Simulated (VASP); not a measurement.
# SiRu (Pm-3m) in VASP: notebook

The runs below take SiRu through single point, with r2SCAN, RPBE+D4+U.

Program: VASP 6.6.1. These are calculated values, not measurements. Logs are shortened: lines on timing, memory, paths and dates and some standing lists are left out, and cuts for length are marked.

## 1. The undisturbed crystal

It takes space group Pm-3m (No. 221, cubic). Conventional cell: a = 2.916 Å, b = 2.916 Å, c = 2.916 Å, α = 90.00°, β = 90.00°, γ = 90.00°. Ru (site symmetry m-3m) has 8 Si at 2.53 Å as nearest neighbours. Around Si (site symmetry m-3m) lie 8 Ru at 2.53 Å.

The cell comes from a database or a generator and needn't be the stable form of this composition.

## 2. Single point, r2SCAN (atoms moved at random, drawn with an rms of 0.1 Å)

File POSCAR:

```
SiRu
1.0
    2.9161240700      0.0000000000      0.0000000000
    0.0000000000      2.9161240700      0.0000000000
    0.0000000000      0.0000000000      2.9161240700
Ru Si
1 1
Direct
   -0.0181865754      0.0241771334     -0.0126039786
    0.4818255754      0.5241718666      0.4874059786
```

File INCAR.step1:

```
SYSTEM = SiRu
ALGO = Normal
EDIFF = 1E-4
ENCUT = 520
GGA = PE
ISMEAR = 1
LASPH = .True.
LCHARG = .False.
LREAL = .False.
LWAVE = .True.
NBANDS = 16
NELM = 100
PREC = Accurate
SIGMA = 0.1
```

File INCAR.step2:

```
SYSTEM = SiRu
ALGO = Normal
EDIFF = 1E-6
ENCUT = 520
ISIF = 2
ISMEAR = 1
ISTART = 1
LASPH = .True.
LCHARG = .True.
LELF = .True.
LMIXTAU = .True.
LREAL = .False.
LVHAR = .True.
LWAVE = .False.
METAGGA = R2SCAN
NBANDS = 16
NELM = 100
PREC = Accurate
SIGMA = 0.1
```

File KPOINTS:

```
k-points
0
Gamma
  9 9 9
  0 0 0
```

Potentials or basis: VASP PAW PBE potentials, release 64 (Ru_pv, Si).

Run with:

```
> cat potpaw_PBE.64/Ru_pv/POTCAR potpaw_PBE.64/Si/POTCAR > POTCAR
> cp INCAR.step1 INCAR
> mpirun -np 1 vasp_std > vasp.out
> cp INCAR.step2 INCAR
> mpirun -np 1 vasp_std > vasp.out
```

OUTCAR:

```text
SYSTEM = SiRu
   EDIFF = 1E-6
   ENCUT = 520
   ISIF = 2
   ISMEAR = 1
   ISTART = 1
   LASPH = .True.
   LREAL = .False.
   METAGGA = R2SCAN
   NELM = 100
   PREC = Accurate

 ion  position               nearest neighbor table
   1  0.982  0.024  0.987-   2 2.53   2 2.53   2 2.53   2 2.53   2 2.53   2 2.53   2 2.53   2 2.53

   2  0.482  0.524  0.487-   1 2.53   1 2.53   1 2.53   1 2.53   1 2.53   1 2.53   1 2.53   1 2.53

  LATTYP: Found a simple cubic cell.
 ALAT       =     2.9161240700

  Lattice vectors:

 A1 = (   2.9161240700,   0.0000000000,   0.0000000000)
 A2 = (   0.0000000000,   2.9161240700,   0.0000000000)
 A3 = (   0.0000000000,   0.0000000000,   2.9161240700)

Analysis of symmetry for initial positions (statically):
=====================================================================
 Subroutine PRICEL returns:
 Original cell was already a primitive cell.

 Routine SETGRP: Setting up the symmetry group for a
 simple cubic supercell.

 Subroutine GETGRP returns: Found  6 space group operations
 (whereof  1 operations were pure point group operations)
 out of a pool of 48 trial point group operations.

The static configuration has the point symmetry C_1 .
 The point group associated with its full space group is C_3v.

Analysis of symmetry for dynamics (positions and initial velocities):
=====================================================================
 Subroutine PRICEL returns:
 Original cell was already a primitive cell.

 Routine SETGRP: Setting up the symmetry group for a
 simple cubic supercell.

 Subroutine GETGRP returns: Found  6 space group operations
 (whereof  1 operations were pure point group operations)
 out of a pool of 48 trial point group operations.

The dynamic configuration has the point symmetry C_1 .
 The point group associated with its full space group is C_3v.

 Subroutine INISYM returns: Found  6 space group operations
 (whereof  1 operations are pure point group operations),
 and found     1 'primitive' translations

----------------------------------------------------------------------------------------

                                     Primitive cell

  volume of cell :      24.7981

  direct lattice vectors                    reciprocal lattice vectors
     2.916124070  0.000000000  0.000000000     0.342920938  0.000000000  0.000000000
     0.000000000  2.916124070  0.000000000     0.000000000  0.342920938  0.000000000
     0.000000000  0.000000000  2.916124070     0.000000000  0.000000000  0.342920938

  length of vectors
     2.916124070  2.916124070  2.916124070     0.342920938  0.342920938  0.342920938

  position of ions in fractional coordinates (direct lattice)
     0.981813425  0.024177133  0.987396021
     0.481825575  0.524171867  0.487405979

  ion indices of the primitive-cell ions
   primitive index   ion index
                 1           1
                 2           2

----------------------------------------------------------------------------------------

 KPOINTS: k-points

Automatic generation of k-mesh.
 Grid dimensions read from file:
 generate k-points for:    9    9    9

 Generating k-lattice:

  Cartesian coordinates                     Fractional coordinates (reciprocal lattice)
     0.038102326  0.000000000  0.000000000     0.111111111  0.000000000  0.000000000
     0.000000000  0.038102326  0.000000000     0.000000000  0.111111111  0.000000000
     0.000000000  0.000000000  0.038102326     0.000000000  0.000000000  0.111111111

  Length of vectors
     0.038102326  0.038102326  0.038102326

  Shift w.r.t. Gamma in fractional coordinates (k-lattice)
     0.000000000  0.000000000  0.000000000

 Subroutine IBZKPT returns following result:
 ===========================================

 Found     85 irreducible k-points:

 Following reciprocal coordinates:
            Coordinates               Weight
  0.000000  0.000000  0.000000      1.000000
  0.111111  0.000000  0.000000      6.000000
  0.222222  0.000000  0.000000      6.000000
  0.333333  0.000000  0.000000      6.000000
  0.444444  0.000000  0.000000      6.000000
  0.111111  0.111111  0.000000      6.000000
[... 16 lines left out ...]
  0.333333  0.000000  0.444444     12.000000
  0.444444  0.444444  0.000000      6.000000
 [... further k-points ...]
   k-points           NKPTS =     85   k-points in BZ     NKDIM =     85   number of bands    NBANDS=     16
   number of dos      NEDOS =    301   number of ions     NIONS =      2
   total plane-waves  NPLWV =  13824
   dimension x,y,z NGX =    24 NGY =   24 NGZ =   24
   dimension x,y,z NGXF=    48 NGYF=   48 NGZF=   48
   ions per type =               1   1
   NGX,Y,Z   is equivalent  to a cutoff of  13.68, 13.68, 13.68 a.u.
   NGXF,Y,Z  is equivalent  to a cutoff of  27.36, 27.36, 27.36 a.u.
 SYSTEM =  SiRu
   PREC   = accura    normal or accurate (medium, high low for compatibility)
   ISTART =      1    job   : 0-new  1-cont  2-samecut
   ICHARG =      0    charge: 1-file 2-atom 10-const
   ISPIN  =      1    spin polarized calculation?
   LNONCOLLINEAR =      F non collinear calculations
   LSORBIT =      F    spin-orbit coupling
   LASPH  =      T    aspherical Exc in radial PAW
   ENCUT  =  520.0 eV  38.22 Ry    6.18 a.u.   5.42  5.42  5.42*2*pi/ulx,y,z
   NELM   =    100;   NELMIN=  2; NELMDL=  0     # of ELM steps
   EDIFF  = 0.1E-05   stopping-criterion for ELM
   LREAL  =      F    real-space projection
   EDIFFG = 0.1E-04   stopping-criterion for IOM
   NSW    =      0    number of steps for IOM
   IBRION =     -1    ionic relax: 0-MD 1-quasi-New 2-CG
   NFREE  =      0    steps in history (QN), initial steepest desc. (CG)
   ISIF   =      2    stress and relaxation
   ISYM   =      2    0-nonsym 1-usesym 2-fastsym
   POTIM  = 0.5000    time-step for ionic-motion
   TEBEG  =    0.0;   TEEND  =   0.0 temperature during run
   PSTRESS=    0.0 pullay stress
   NELECT =      18.0000    total number of electrons
   NUPDOWN=      -1.0000    fix difference up-down
   EMIN   =  10.00;   EMAX   =-10.00  energy-range for DOS
   EFERMI =   0.00;   METHOD = LEGACY
   ISMEAR =     1;   SIGMA  =   0.10  broadening in eV -4-tet -1-fermi 0-gaus
   EFERMI_NEDOS =   21; number of points for ismear=-14 and -15
   IALGO  =     38    algorithm
   IMIX   =      4    mixing-type and parameters
     AMIX     =   0.40;   BMIX     =  1.00
     AMIX_MAG =   1.60;   BMIX_MAG =  1.00
  volume/ion in A,a.u.               =      12.40        83.67
  Fermi-wavevector in a.u.,A,eV,Ry     =   1.471272  2.780301 29.451737  2.164642
  Thomas-Fermi vector in A             =   2.586428
   LORBIT       =      0    0 simple, 1 ext, 2 COOP (PROOUT), +10 PAW based schemes
   METAGGA = R2SCAN    functional components
   LHFCALC =     F    Hartree Fock is set to
   AEXX    =    0.0000 exact exchange contribution
   IVDW    =     0    specifies the selected vdW correction
   LEPSILON=     F    determine dielectric tensor
   LRPA    =     F    only Hartree local field effects (RPA)
 non-spin polarized calculation
 Methfessel and Paxton  Order N= 1 SIGMA  =   0.10
  energy-cutoff  :      520.00
  volume of cell :       24.80
 maximum number of plane-waves:       691
 NGX is ok and might be reduce to    24
   NGX = 11   NGY = 11   NGZ = 11

 number of electron      18.0000001 magnetization

 Free energy of the ion-electron system (eV)
  ---------------------------------------------------
  ext. energy  EPLUGINS =         0.00000000
  ---------------------------------------------------
  free energy    TOTEN  =       -35.47635955 eV

  energy without entropy =      -35.47593765  energy(sigma->0) =      -35.47621892

 E-fermi :  13.4841     XC(G=0): -14.3727

 val. band max:       13.4656276185   @ k =   0.4444   0.4444   0.3333
 cond. band min:      13.6889593673   @ k =   0.4444   0.4444   0.4444
 fundamental gap:      0.2233317488
 Fermi energy:        13.4841055676

 k-point     1 :       0.0000    0.0000    0.0000
  band No.  band energies     occupation
      1     -30.8777      2.00000
      2     -30.8777      2.00000
      3     -30.8777      2.00000
      4      -0.5367      2.00000
      5       8.0396      2.00000
      6       8.0396      2.00000
[... 8 lines left out ...]
     15      23.2272      0.00000
     16      26.0522      0.00000

 k-point     2 :       0.1111    0.0000    0.0000
  band No.  band energies     occupation
      1     -30.9145      2.00000
      2     -30.8744      2.00000
      3     -30.8744      2.00000
      4      -0.2807      2.00000
      5       8.0385      2.00000
      6       8.1463      2.00000
[... 8 lines left out ...]
     15      23.8625      0.00000
     16      26.9162      0.00000

 k-point     3 :       0.2222    0.0000    0.0000
  band No.  band energies     occupation
      1     -31.0069      2.00000
      2     -30.8660      2.00000
      3     -30.8660      2.00000
      4       0.4619      2.00000
      5       7.7322      2.00000
      6       8.4350      2.00000
[... 8 lines left out ...]
     15      24.4818      0.00000
     16      28.9968      0.00000

 k-point     4 :       0.3333    0.0000    0.0000
  band No.  band energies     occupation
      1     -31.1106      2.00000
      2     -30.8565      2.00000
      3     -30.8565      2.00000
      4       1.6196      2.00000
      5       6.6375      2.00000
      6       8.8036      2.00000
[... 8 lines left out ...]
     15      24.7334      0.00000
     16      26.5071      0.00000
[... 324 lines left out ...]
 k-point    22 :       0.4444    0.3333    0.0000
  band No.  band energies     occupation
      1     -31.1448      2.00000
      2     -31.0714      2.00000
      3     -30.8295      2.00000
      4       3.4089      2.00000
      5       6.8577      2.00000
      6       8.8886      2.00000
[... 8 lines left out ...]
     15      23.9616      0.00000
     16      28.0443      0.00000

 k-point    23 :       0.3333    0.0000    0.4444
  band No.  band energies     occupation
      1     -31.1448      2.00000
      2     -31.0714      2.00000
      3     -30.8295      2.00000
      4       3.4089      2.00000
      5       6.8577      2.00000
      6       8.8886      2.00000
[... 8 lines left out ...]
     15      23.9616      0.00000
     16      28.0443      0.00000

 k-point    24 :       0.4444    0.4444    0.0000
  band No.  band energies     occupation
      1     -31.1356      2.00000
      2     -31.1346      2.00000
      3     -30.8234      2.00000
      4       3.4442      2.00000
      5       7.8999      2.00000
      6       8.8116      2.00000
[... 8 lines left out ...]
     15      25.4818      0.00000
     16      27.5839      0.00000

 [... further k-points ...]

------------------------ aborting loop because EDIFF is reached ----------------------------------------

  FORCE on cell =-STRESS in cart. coord.  units (eV):
  Direction    XX          YY          ZZ          XY          YZ          ZX
  --------------------------------------------------------------------------------------
  -------------------------------------------------------------------------------------
  Total        0.0963925      0.0963925      0.0963925     -0.0000045     -0.0000045      0.0000045
  in kB        6.2278160      6.2278160      6.2278160     -0.0002922     -0.0002922      0.0002922
  external PRESSURE =       6.2278160 kB  Pullay stress =       0.0000000 kB

 VOLUME and BASIS-vectors are now :
 -----------------------------------------------------------------------------
  energy-cutoff  :      520.00
  volume of cell :       24.80
      direct lattice vectors                 reciprocal lattice vectors
     2.916124070  0.000000000  0.000000000     0.342920938  0.000000000  0.000000000
     0.000000000  2.916124070  0.000000000     0.000000000  0.342920938  0.000000000
     0.000000000  0.000000000  2.916124070     0.000000000  0.000000000  0.342920938

 POSITION                                       TOTAL-FORCE (eV/Angst)
 -----------------------------------------------------------------------------------
      2.86309      0.07050      2.87937         0.000129     -0.000129      0.000129
      1.40506      1.52855      1.42134        -0.000129      0.000129     -0.000129
 -----------------------------------------------------------------------------------
    total drift:                                0.000733      0.000996      0.000123

  FREE ENERGIE OF THE ION-ELECTRON SYSTEM (eV)
  ---------------------------------------------------
  free  energy   TOTEN  =       -35.4763595493 eV

  energy  without entropy=      -35.4759376511  energy(sigma->0) =      -35.47621892
```

Wall time 45 s (1 thread of Intel Xeon Platinum 8488C (Sapphire Rapids), shared host); peak memory 0.16 GiB.

Results:

* Free energy: -35.4764 eV
* Pressure: 0.6 GPa
* Band gap on the k mesh: none (metal or under the smearing width)

Caveat: the PAW data sets were made with another functional, which shifts forces and pressure a little.

## 3. Single point, RPBE+D4+U (volume scaled by 1.04)

File INCAR:

```
ALGO = Normal
EDIFF = 1E-6
ENCUT = 520
GGA = RP
ISIF = 2
ISMEAR = 0
IVDW = 13
LASPH = True
LCHARG = False
LDAU = True
LDAUJ = 0 0
LDAUL = 2 -1
LDAUPRINT = 1
LDAUTYPE = 2
LDAUU = 3 0
LMAXMIX = 4
LREAL = False
LWAVE = False
NBANDS = 16
NELM = 150
PREC = Accurate
SIGMA = 0.05
```

File KPOINTS:

```
k-points
0
Gamma
  9 9 9
```

File POSCAR:

```
SiRu
1.0
    2.9544985242      0.0000000000      0.0000000000
    0.0000000000      2.9544985242      0.0000000000
    0.0000000000      0.0000000000      2.9544985242
Ru Si
1 1
Direct
    0.0000000000      0.0000000000      0.0000000000
    0.5000000000      0.5000000000      0.5000000000
```

Potentials or basis: VASP PAW PBE potentials, release 64 (Ru_pv, Si).

Run with:

```
> cat potpaw_PBE.64/Ru_pv/POTCAR potpaw_PBE.64/Si/POTCAR > POTCAR
> mpirun -np 1 vasp_std > vasp.out
```

It took 7.2 s on 1 thread of Intel Xeon Platinum 8488C (Sapphire Rapids), shared host; peak memory 0.14 GiB.

The run converged. Its results:

```
Free energy                : -13.6387 eV
Pressure                   : -16.8 GPa
Band gap on the k mesh     : none (metal or under the smearing width)
Dispersion energy per atom : -1.043 eV
```

Levels at points of the mesh, in eV from the Fermi level:
```csv
k point,band 6,band 7,band 8,band 9,band 10,band 11,band 12,band 13
"(0.00, 0.00, 0.00)",-4.88,-1.37,-1.37,-1.37,2.46,2.46,2.46,9.11
```

Eigenvalues of the final occupation matrices:
```csv
site,spin,trace,eigenvalues
site 1 d,1,3.16,0.52 0.52 0.70 0.70 0.70
site 1 d,2,3.16,0.52 0.52 0.70 0.70 0.70
```

Caveat: the PAW data sets were made with another functional, which shifts forces and pressure a little; U without spin polarisation on a metal has little footing; pairwise dispersion overbinds metals, which lowers pressure and volume; the U is typed as a test and isn't derived for this compound.
